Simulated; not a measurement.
YbSb: relaxation

The command:

```bash
dft run input.yaml --threads 2 --pin off --max-ram 2560MiB --backend cpu --events-out ev --progress --plain --runs-dir out
```

Input:

```yaml
crystal:
  lattice:
    - [0.0, 3.001599, 3.001599]
    - [3.001599, 0.0, 3.001599]
    - [3.001599, 3.001599, 0.0]
  atoms:
    - { symbol: Yb, position: [0.0, 0.0, 0.0] }
    - { symbol: Sb, position: [0.5, 0.5, 0.5] }
kpoints:
  mp_grid: { grid: [7, 7, 7], shift: [0, 0, 0] }
magnetization:
  spin_polarized: false
scf:
  occupations: { method: fermi_dirac }
  lower_state_search: "off"
hamiltonian:
  pseudopotentials: { kind: paw }
  xc: pbe
basis:
  ecutwfc: 420
  fft_grid_basis: typed
relax:
  max_steps: 60
  cell: { p_target: 0.0 }
  f_tol: 0.03
output:
  forces: true
  stress: true
  eigenvalues: true
  bader: true
  populations: true
  elf: true
  write_potential: true
  volumetric_format: npy
  dos:
    e_range: [-12, 8]
    de: 0.05
    projected: { site_lists: { Sb: [Sb], Yb: [Yb] } }
  write_density: true
checkpoint:
  read: saved_state
```

Origin of the cell: a database entry, scaled a little.

The smearing width isn't typed, so it takes its default of 0.1 eV.

The saved state is a converged single point of the same cell.

Steps («new basis» is an SCF on plane waves selected anew at the same cell):

| step | ΔF (meV/atom) | max force component (eV/Å) | P (GPa) | volume (Å³) | SCF iterations | step was |
| --- | --- | --- | --- | --- | --- | --- |
| 1 | 0.0 | 0.000 | 6.44 | 54.09 | 7 | accepted |
| 2 | -56.7 | 0.000 | -1.19 | 62.59 | 11 | accepted |
| 3 | -60.2 | 0.000 | -0.21 | 61.09 | 8 | accepted |
| 4 | -60.3 | 0.000 | 0.01 | 60.77 | 6 | accepted |
| 5 | -60.9 | 0.000 | 0.01 | 60.77 | 8 | new basis |

Step 1, with forces in eV/Å:

```xyz
2
Lattice="0.000 3.002 3.002 3.002 0.000 3.002 3.002 3.002 0.000" Properties=species:S:1:pos:R:3:forces:R:3 pbc="T T T" step=1
Yb    0.000    0.000    0.000    0.000    0.000    0.000
Sb    3.002    3.002    3.002    0.000    0.000    0.000
```

Step 2, with forces in eV/Å:

```xyz
2
Lattice="0.000 3.151 3.151 3.151 0.000 3.151 3.151 3.151 0.000" Properties=species:S:1:pos:R:3:forces:R:3 pbc="T T T" step=2
Yb    0.000    0.000    0.000    0.000    0.000    0.000
Sb    3.151    3.151    3.151    0.000    0.000    0.000
```

Step 3, with forces in eV/Å:

```xyz
2
Lattice="0.000 3.126 3.126 3.126 0.000 3.126 3.126 3.126 0.000" Properties=species:S:1:pos:R:3:forces:R:3 pbc="T T T" step=3
Yb    0.000    0.000    0.000    0.000    0.000    0.000
Sb    3.126    3.126    3.126    0.000    0.000    0.000
```

Step 5, with forces in eV/Å:

```xyz
2
Lattice="0.000 3.120 3.120 3.120 0.000 3.120 3.120 3.120 0.000" Properties=species:S:1:pos:R:3:forces:R:3 pbc="T T T" step=5
Yb    0.000    0.000    0.000    0.000    0.000    0.000
Sb    3.120    3.120    3.120    0.000    0.000    0.000
```

- Free energy lowered by: 60.9 meV/atom
- Volume change: 12.36 %
- Final pressure: 0.01 GPa
- Relaxation steps listed: 5

Caveats: f shells without a U or exact exchange are poorly placed; no spin polarisation, so a magnetic state may lie lower; no spin-orbit coupling, though heavy elements are present; the relaxation held the start's symmetry, so the end may be a saddle point.

Time: 7 s on 2 threads of AMD EPYC 9R45 96-Core Processor (Zen 5), on a shared host, peak memory 0.42 GiB, from a saved density.
